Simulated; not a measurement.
# Charge transition levels of the Fe on the B site in BN, term by term

These are results of an electronic-structure code, DFT PBE+D3(BJ), scalar-relativistic, plane waves, PAW, not measurements. (420 eV cutoff, 2×2×2 k-mesh, shifted by half a step, Gaussian smearing of 0.01 eV, collinear spin)

Host crystal, relaxed:

```xyz
2
Lattice="1.2531 0.7235 3.2949 -1.2531 0.7235 3.2949 0.0000 -1.4469 3.2949" Properties=species:S:1:pos:R:3 pbc="T T T"
B     0.0000    0.0000    9.8817
N     0.0000    0.0000    3.2890
```

The Fe on the B site was set at (0.000, 0.000, 0.000) of the host cell, in a supercell of 32 sites (287 Å³), relaxed at fixed cell in each charge q, from a start with the atoms near it displaced at random. In charges +1, 0, -1 some atom moved by up to 1.3 Å, so the relaxed defect can differ in kind from the start: near the site, 3 N at 1.45 Å became 1 N at 1.78 Å, 2 N at 1.79 Å (charge +1); 3 N at 1.81 Å (charge 0); 1 N at 1.90 Å, 2 N at 1.92 Å, 1 B at 2.42 Å (charge -1). The host's Kohn–Sham gap is 4.16 eV and its static dielectric constant 5.4 (mean). For each charge: the supercell's free energy over the neutral one with q electrons exchanged at the valence band top, F(q) − F(0) + qE_v; the image-charge term; and the term that aligns the potential far from the defect with the host's.

```tsv
q	F(q) − F(0) + qE_v (eV)	image charge (eV)	alignment (eV)
+1	-1.930	0.606	0.257
0	0.000	0.000	0.000
-1	3.544	0.606	-0.620
```

Add the terms and find the levels between neighbouring charges, ε(q/q′) = [A(q′) − A(q)]/(q − q′), with and without the two corrections.

A(q): -1.067 eV for +1, 0.000 eV for 0, 3.530 eV for -1.
```tsv
level	corrected (eV over E_v)	uncorrected (eV)
(+1/0)	1.07	1.93
(0/-1)	3.53	3.54
```

As a check, a point charge in a simple cubic cell of this volume has q²αe²/(2εL) = 0.571 q² eV (e² = 14.40 eV Å, α = 2.837, L = 6.59 Å); the shape of the real cell and the anisotropy of ε can change it somewhat. The term grows as q², so it pushes donor levels down and acceptor levels up. The program doubts the alignment for q = +1, -1, so levels beside it are uncertain by about that term.

Which of these charges is lowest with the Fermi level at the valence band top, at mid-gap and at the conduction band bottom?

The line A(q) + qE_F that lies lowest gives the charge: +1 at E_F = 0.00 eV, 0 at E_F = 2.08 eV, -1 at E_F = 4.16 eV. Charges beyond those computed could lie lower near the band edges.

The neutral defect forms at 5.63 eV with atoms taken from and returned to the elements. What are the formation energies at those three Fermi levels, and what share of sites would hold the defect at 1200 K with E_F at mid-gap, if the host still stood at that temperature?

E_f = E_f(0) + A(q) + qE_F = 4.56, 5.63, 4.99 eV. In the dilute limit the share is exp(−E_f/k_BT) = exp(−5.625/0.1034) = 2.4×10⁻²⁴, leaving out degeneracy and vibrational entropy. Both elements stand at their elemental potentials, a limit that the host or competing compounds often put out of reach. The small cell and the narrow Kohn–Sham gap leave errors of tenths of an eV or more, which change the share by orders of magnitude.

This form isn't the usual stable structure of the compound.

Wall-clock times with 32 atoms in the input, where recorded: PBE+D3(BJ) single point, 1.3 s on 4 threads of Intel Xeon Platinum 8259CL (Skylake/Cascade Lake); PBE+D3(BJ) relaxation (3 runs), 5.4 to 8 min each on 4 threads of Arm Neoverse V1. Launch command: `dft run input.yaml --threads 4 --pin off --max-ram 10240MiB --backend cpu --events-out ev --progress --plain --runs-dir out`. This isn't a like-for-like benchmark. The machines were shared, and the program was a development build.
